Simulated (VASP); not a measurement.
Crystal: LaTe.

```
CELL_PARAMETERS angstrom
0.00000 3.21800 3.21800
3.21800 0.00000 3.21800
3.21800 3.21800 0.00000
ATOMIC_POSITIONS crystal
La 0.00000 0.00000 0.00000
Te 0.50000 0.50000 0.50000
```

Base run:

| Property | Result |
| --- | --- |
| Program | VASP 6.6.1 |
| Functional | PBE |
| Potentials or basis | VASP PAW PBE potentials, release 64 (La, Te) |
| Cutoff | 520 eV |
| k mesh | 7 × 7 × 7 |
| Occupations | fermi-dirac, width 0.05 eV |
| Spin | no spin polarisation |

Its results: pressure 1.3 GPa.

Problem. After a change of settings the same cell gave: pressure 4.6 GPa. Which change was it?
A. occupations from fermi-dirac, width 0.05 eV to gaussian, width 0.012 eV
B. occupations from fermi-dirac, width 0.05 eV to gaussian, width 0.017 eV; further incar settings from ALGO = Normal; EDIFF = 1e-06; NBANDS = 16 to ALGO = Fast; EDIFF = 1e-07; NBANDS = 16
C. functional from PBE to LAK; further incar settings from ALGO = Normal; EDIFF = 1e-06; NBANDS = 16 to ALGO = Normal; EDIFF = 1e-07; NBANDS = 16

Solution. C.

Caveats: the PAW data sets were made with another functional, which shifts forces and pressure a little (some runs).

Wall time of the runs with 2 atoms in the input: PBE single point (2 runs), 38 to 94 s each; PBE band structure, 3.5 min; LAK band structure, 12 min. They ran on one MPI rank of various AMD EPYC and Intel Xeon processors. Launch command: `mpirun -np 1 vasp_std > vasp.out`. This isn't a like-for-like benchmark. The hosts were shared, so the times are rough.
